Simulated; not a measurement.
¹¹⁹Sn Mössbauer parameters in Rb₂Si₃SnO₉

Cell: a Materials Project structure (computed, not necessarily an observed phase).

Space group P6_3/m (No. 176); a = 7.0982, c = 10.1976 Å, γ = 120.00°.

| site | Wyckoff | site symmetry | x | y | z |
| --- | --- | --- | --- | --- | --- |
| Rb | 4f | 3.. | 0.6667 | 0.3333 | 0.5608 |
| Si | 6h | m.. | 0.7553 | 0.1395 | 0.2500 |
| Sn | 2b | -3.. | 0.0000 | 0.0000 | 0.5000 |
| O13 | 12i | 1 | 0.2217 | 0.9644 | 0.8860 |
| O25 | 6h | m.. | 0.0887 | 0.5910 | 0.7500 |

One atom of each set is listed.

Level of theory: DFT, PBE, plane waves and PAW, scalar-relativistic, 420 eV cutoff, Γ-centred 4×4×3 k-points, Fermi–Dirac smearing 0.02 eV.

Isomer shifts (against SnO₂) follow from the electron density at the nucleus, δ = α(ρ − ρ₀), with α = 0.099 mm s⁻¹ a₀³ and ρ₀ = 183191.44 a₀⁻³ from a line fitted to 8 measured compounds at this level of theory (rms miss 0.12 mm/s). ΔE_Q = ½eQV_zz(1 + η²/3)^½ with Q = -0.132 b for the 23.9 keV state.

Question: What would the ¹¹⁹Sn spectrum's parameters be?

Answer: 

```json
{"site": "Sn", "atoms": "2", "first shell": "6 O at 2.07 Å", "ρ − ρ₀ (a₀⁻³)": "-2.6", "δ (mm/s)": "-0.25", "ΔE_Q (mm/s)": "0.21", "η": "0.00"}
```

The shift of Sn is typical of Sn(IV) in an ionic setting.

Without spin–orbit coupling (the program notes it for Sn) the gradients can shift by some per cent, and by up to a factor of two, as the program warns.

Timing: the run behind this (30 atoms in its input) took 47 s of wall time on one thread of Arm Neoverse V2. Command: `dft run input.yaml --threads 1 --pin off --max-ram 2560MiB --backend cpu --events-out ev --progress --plain --runs-dir out`. The host was shared, and the program was a development build.
